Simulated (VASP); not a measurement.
BiSe:

```xyz
2
Lattice="0.0000 3.0813 3.0813 3.0813 0.0000 3.0813 3.0813 3.0813 0.0000" Properties=species:S:1:pos:R:3 pbc="T T T"
Bi    0.0000    0.0000    0.0000
Se    3.0813    3.0813    3.0813
```

Measurements of this composition are mostly on another form, of space group No. 164.

| Property | Result |
| --- | --- |
| Program | VASP 6.6.1 |
| Task | relaxation of cell and atoms |
| Functional | LDA |
| Potentials or basis | VASP PAW LDA potentials, release 64 (Bi_d, Se) |
| Cutoff | 600 eV |
| k mesh | 12 × 12 × 12 |
| Occupations | gaussian, width 0.1 eV |
| Spin | no spin polarisation |

At the start: pressure -4.0 GPa; volume 29.25 Å³/atom.

Task: Where does the relaxation end?

Result: Over 3 steps the energy falls by 26.3 meV/atom and the volume is 27.29 Å³/atom (-6.7 %); space group Fm-3m (No. 225, to 0.05 Å).

The path:
| step | energy change (eV) | largest force (eV/Å) | pressure (GPa) | volume (Å³) |
| --- | --- | --- | --- | --- |
| 1 | 0.0000 | 0.0000 | -4.01 | 58.51 |
| 2 | -0.0355 | 0.0000 | 2.79 | 52.53 |
| 3 | -0.0526 | 0.0000 | 0.01 | 54.57 |

Final structure:
```yaml
crystal:
  lattice:
    - [0.00000, 3.01058, 3.01058]
    - [3.01058, 0.00000, 3.01058]
    - [3.01058, 3.01058, 0.00000]
  atoms:
    - { symbol: Bi, position: [0.00000, 0.00000, 0.00000] }
    - { symbol: Se, position: [0.50000, 0.50000, 0.50000] }
```

The LDA cell relaxation behind this (2 atoms in its input) took 2 min of wall time on one MPI rank of AMD EPYC 9R45 (Zen 5). Launch command: `mpirun -np 1 vasp_std > vasp.out`. The host was shared, so the time is rough.
